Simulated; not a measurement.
A run of the program:

The input input.yaml:

```yaml
crystal:
  lattice:
    - [5.330401, -1.48281, 0.0]
    - [5.330401, 1.48281, 0.0]
    - [-1.652705, 0.0, 4.480628]
  atoms:
    - { symbol: Si, position: [0.347517, 0.347517, 0.158369] }
    - { symbol: Si, position: [0.652483, 0.652483, 0.841631] }
    - { symbol: Mg, position: [0.105793, 0.105793, 0.314048] }
    - { symbol: Mg, position: [0.894207, 0.894207, 0.685952] }
hamiltonian:
  xc: pbesol
  pseudopotentials: { kind: paw }
kpoints:
  mp_grid: { grid: [9, 9, 6] }
scf:
  occupations: { method: fermi_dirac, width: 0.05 }
output:
  forces: true
  stress: true
  eigenvalues: true
  write_density: true
  write_potential: true
  elf: true
  volumetric_format: npy
relax:
  f_tol: 0.01
  max_steps: 40
  cell: { stress_tol: 0.05, p_target: 2.0 }
```

Potentials or basis: built-in PAW.

Run with:

```console
$ dft run input.yaml --threads 2 --pin off --max-ram 5632MiB --backend cpu --events-out ev --progress --plain --runs-dir out
```

Hardware: 2 threads of AMD EPYC 9R45 96-Core Processor (Zen 5), on a shared host.

Task: Estimate the wall time of this run.

Result: It took 9.8 s on 2 threads of AMD EPYC 9R45 96-Core Processor (Zen 5), with other jobs on the host, peak memory 0.55 GiB. Counts: scf iterations 32, plane waves 1313, k points 140, bands 18, ion steps 7.
